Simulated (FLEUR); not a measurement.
# CdTe (F-43m) in FLEUR: further runs, part 2 of 2

FLEUR MaX-R8.1 (later development tree). The steps go on from the part before.

## 3. Equation of state, PBE, 30.95 Å³/atom (volume scaled by 0.94)

Changes to inp.xml since step 2:

```diff
@@ -24,3 +24,3 @@
       <xi:include xmlns:xi="http://www.w3.org/2001/XInclude" href="sym.xml"> </xi:include>
-      <bulkLattice scale="1.0">
+      <bulkLattice scale="0.9795861087">
          <bravaisMatrix>
@@ -34,3 +34,3 @@
       <species name="Tellurium (Te)" element="Te" atomicNumber="52">
-         <mtSphere radius="2.3" gridPoints="761" logIncrement="0.017"/>
+         <mtSphere radius="2.23" gridPoints="761" logIncrement="0.017"/>
          <atomicCutoffs lmax="9" lnonsphr="7"/>
@@ -51,3 +51,3 @@
       <species name="Cadmium (Cd)" element="Cd" atomicNumber="48">
-         <mtSphere radius="2.56" gridPoints="847" logIncrement="0.015"/>
+         <mtSphere radius="2.48" gridPoints="847" logIncrement="0.015"/>
          <atomicCutoffs lmax="10" lnonsphr="8"/>
```

Potentials or basis: all-electron, FLAPW.

The run is started by

```sh
$ inpgen -f crystal.txt -profile moderate
$ # inp.xml edited to the form shown
$ fleur_MPI
```

What it wrote:

```text
Welcome to FLEUR        (www.flapw.de)
      MaX-Release 8.1          (www.max-centre.eu)

 ========== k-point set info ==========
 Selected k-point list: default-1
 k-point list type: mesh
 7 x 7 x 7
 Number of k points: 20

 ------------Calculation Setup---------------------------
 Number of MPI-tasks      :            1
 Number of PE/node        :            1
 Number of OMP-threads    :            1
 Most efficient MPI parallelization for:
           1           2           4           5          10          20
 Additional eigenvalue parallelization possible
 Number of basis functions:          738
 Approximate size of matrices (H+S) per k-point:         0.016 GB
 --------------------------------------------------------
 Iteration:     1   Distance:       5.86650080 me/bohr^3
 Iteration:     2   Distance:       5.40433125 me/bohr^3
 Iteration:     3   Distance:       3.23264103 me/bohr^3
 Iteration:     4   Distance:       1.00246837 me/bohr^3
 Iteration:     5   Distance:       0.69759729 me/bohr^3
 Iteration:     6   Distance:       0.15867777 me/bohr^3
 Iteration:     7   Distance:       0.11206517 me/bohr^3
 Iteration:     8   Distance:       0.03925084 me/bohr^3
 Iteration:     9   Distance:       0.00866439 me/bohr^3
 Iteration:    10   Distance:       0.00446604 me/bohr^3
 Iteration:    11   Distance:       0.00046091 me/bohr^3
 Iteration:    12   Distance:       0.00040163 me/bohr^3
 Iteration:    13   Distance:       0.00006153 me/bohr^3
 Iteration:    14   Distance:       0.00001260 me/bohr^3
 Iteration:    15   Distance:       0.00001060 me/bohr^3
 Iteration:    16   Distance:       0.00000977 me/bohr^3

 ********************************************************************
 Run finished successfully
 Stop message:
   all done
 ********************************************************************
```

It took 2.6 min on 1 thread of Arm Neoverse V1, shared host; peak memory 0.14 GiB.

What came out:

```
Free energy                                           : -337227.7193 eV
Band gap on the k mesh                                : 1.06 eV, direct
Valence electrons inside the program's atomic spheres : Te 18.86; Cd 18.49 (radii Te 2.23, Cd 2.48 bohr)
```

Caveat: spin-orbit coupling is left out, which moves the levels of the heavy elements.

## 4. Equation of state, PBE, 31.60 Å³/atom (volume scaled by 0.96)

Changes to inp.xml since step 3:

```diff
@@ -24,3 +24,3 @@
       <xi:include xmlns:xi="http://www.w3.org/2001/XInclude" href="sym.xml"> </xi:include>
-      <bulkLattice scale="0.9795861087">
+      <bulkLattice scale="0.9864848297">
          <bravaisMatrix>
```

The run is started by

```sh
$ inpgen -f crystal.txt -profile moderate
$ # inp.xml edited to the form shown
$ fleur_MPI
```

It took 2.7 min on 1 thread of Arm Neoverse V1, shared host; peak memory 0.15 GiB.

It converged, with:

| Item | Value |
| --- | --- |
| Free energy | -337227.7801 eV |
| Band gap on the k mesh | 1.00 eV, direct |
| Valence electrons inside the program's atomic spheres | Te 18.85; Cd 18.46 (radii Te 2.23, Cd 2.48 bohr) |

Caveat: spin-orbit coupling is left out, which moves the levels of the heavy elements.

## 5. Equation of state, PBE, 32.92 Å³/atom

Changes to inp.xml since step 4:

```diff
@@ -24,3 +24,3 @@
       <xi:include xmlns:xi="http://www.w3.org/2001/XInclude" href="sym.xml"> </xi:include>
-      <bulkLattice scale="0.9864848297">
+      <bulkLattice scale="1.0000000000">
          <bravaisMatrix>
```

The run is started by

```sh
$ inpgen -f crystal.txt -profile moderate
$ # inp.xml edited to the form shown
$ fleur_MPI
```

It took 2.8 min on 1 thread of Arm Neoverse V1, shared host; peak memory 0.15 GiB.

It converged, with:

| Quantity | Value |
| --- | --- |
| Free energy | -337227.8694 eV |
| Band gap on the k mesh | 0.87 eV, direct |
| Valence electrons inside the program's atomic spheres | Te 18.83; Cd 18.43 (radii Te 2.23, Cd 2.48 bohr) |

Caveat: spin-orbit coupling is left out, which moves the levels of the heavy elements.

## 6. Equation of state, PBE, 34.24 Å³/atom (volume scaled by 1.04)

Changes to inp.xml since step 5:

```diff
@@ -24,3 +24,3 @@
       <xi:include xmlns:xi="http://www.w3.org/2001/XInclude" href="sym.xml"> </xi:include>
-      <bulkLattice scale="1.0000000000">
+      <bulkLattice scale="1.0131594038">
          <bravaisMatrix>
```

Potentials or basis: all-electron, FLAPW.

The run is started by

```sh
$ inpgen -f crystal.txt -profile moderate
$ # inp.xml edited to the form shown
$ fleur_MPI
```

It took 3 min on 1 thread of Arm Neoverse V1, shared host; peak memory 0.16 GiB.

It converged, with:

- Free energy: -337227.9230 eV
- Band gap on the k mesh: 0.75 eV, direct
- Valence electrons inside the program's atomic spheres: Te 18.81; Cd 18.39 (radii Te 2.23, Cd 2.48 bohr)

Caveat: spin-orbit coupling is left out, which moves the levels of the heavy elements.

## 7. Equation of state, PBE, 34.90 Å³/atom (volume scaled by 1.06)

Changes to inp.xml since step 6:

```diff
@@ -24,3 +24,3 @@
       <xi:include xmlns:xi="http://www.w3.org/2001/XInclude" href="sym.xml"> </xi:include>
-      <bulkLattice scale="1.0131594038">
+      <bulkLattice scale="1.0196128224">
          <bravaisMatrix>
```

The run is started by

```sh
$ inpgen -f crystal.txt -profile moderate
$ # inp.xml edited to the form shown
$ fleur_MPI
```

It took 3.1 min on 1 thread of Arm Neoverse V1, shared host; peak memory 0.16 GiB.

Results (log left out):

```yaml
Free_energy: -337227.9383 eV
Band_gap_on_the_k_mesh: 0.69 eV, direct
Valence_electrons_inside_the_program's_atomic_spheres: Te 18.81; Cd 18.38 (radii Te 2.23, Cd 2.48 bohr)
```

Caveat: spin-orbit coupling is left out, which moves the levels of the heavy elements.

## 8. Equation of state, PBE

This step only gathers the single runs of the series.

What came out:

```yaml
Equilibrium_volume: "36.25 Å³/atom (rough: see the caveat)"
Bulk_modulus: 35 GPa (rough)
```

Energy against volume, from the lowest point:
```
volume (Å³/atom)  energy (meV/atom)
          30.947             109.54
          31.605              79.10
          32.922              34.47
          34.239               7.67
          34.897               0.00
```

Caveat: the minimum lies near or beyond the end of the volumes run. The run has no spin-orbit coupling, so splittings on Te are missing.

## 9. Against experiment

Step 2. Measured gap of CdTe: 1.607 eV (0 K; a printed reference work, data compilation). This calculation gives 0.87 eV (-0.74 eV). Spin-orbit coupling on Cd, Te is left out. The value is that of PBE, without temperature or zero-point motion. Semilocal functionals fall short of measured gaps as a rule.
